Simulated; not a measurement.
# BeF$_{2}$: reading a single point

```xyz
9
Lattice="4.7005 0.0000 0.0000 -2.3503 4.0708 0.0000 0.0000 0.0000 5.1988" Properties=species:S:1:pos:R:3 pbc="T T T"
Be    2.2092    0.0000    1.7328
Be   -1.1046    1.9133    3.4657
Be    1.2456    2.1575    5.1987
F     1.3373    1.0950    1.1074
F     3.0835    0.6106    2.8403
F     2.6299    2.3651    4.5732
F     0.2797    1.7056    4.0915
F    -1.0130    2.9757    2.3585
F     0.7333    3.4601    0.6256
```

Method: PBE, no spin polarisation; PAW, plane waves to 420 eV, 6×6×5 Γ-centred mesh, fermi-dirac occupations (width 0.1 eV), atoms fixed.

(1) Which atom feels the largest force, and which way?

(2) What is the formation energy?

(3) What does the stress say?

(4) What is the band gap?

(5) What is the character of the valence top and the conduction bottom?

Origin: a database entry at a rescaled volume.

Answers

(1) The largest is on F4 (and as large on other atoms): 0.36 eV/Å, components (-0.33, -0.04, 0.14). It makes 107° with the line to a nearest neighbour, Be1 at 1.53 Å.

(2) -3.24 eV an atom against the elements' usual phases (free molecules for gases, crystals otherwise, with no correction for O₂ or N₂), so it is bound against them; other compounds may still compete. Relaxing would lower it.

(3) The pressure is 5.8 GPa (compression positive), so with the atoms held at these fractions the cell would first expand.

(4) The gap is 8.58 eV, indirect (the least direct gap found is 8.74 eV).

(5) Within 0.7 eV of the edges, the states project mainly on F p (99 %) below the gap and on Be s (71 %) and F s (18 %) above it.

The run behind this (9 atoms in its input) needed 2.2 min of wall time on one thread (processor not recorded). The program was a development build.
